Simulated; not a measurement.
# A decomposition energy, worked out: ZnSe2

The calculation used DFT PBE, scalar-relativistic, plane waves, PAW. All cells share a 420 eV cutoff and Γ-centred k meshes spaced at most about 0.3 Å⁻¹ (2π included). No spin polarisation.

Energies over the elements count from the elements' standard structures at the same level, with no fitted energy shifts.

All energies are static (0 K, no zero-point motion). The reference form of Se is held partly by dispersion forces, which this level lacks.

A trial structure of ZnSe2 (reached from: a cell proposed by chemical analogy; relaxed: space group Pa-3 (No. 205), a = 6.364 Å) has a formation energy of -0.329 eV/atom. It holds Se–Se pairs (shortest 2.39 Å). At its composition the lowest mixture among the elements and 2 reference phases computed alike (others may be missing) consists of these:

```
       phase             source  ΔE_f (eV/atom)
  Se (solid)            element           0.000
ZnSe (F-43m)  Materials Project          -0.713
```

Problem. Write the balanced decomposition and find its energy per atom, per formula unit and per mole of formula units.

Solution. Balancing Zn and Se gives ZnSe2 → Se + ZnSe. The left side holds 3 atoms, and the products take 1/3 (Se) and 2/3 (ZnSe) of them. The mixture therefore lies at 1/3 × (0.000) + 2/3 × (-0.713) = -0.475 eV/atom. The reaction energy is -0.475 − (-0.329) = -0.146 eV/atom. Times 3 atoms that is -0.438 eV per ZnSe2, and times 96.485 it is -42 kJ per mole of ZnSe2. Decomposition is downhill, so the trial structure is unstable against this mixture.
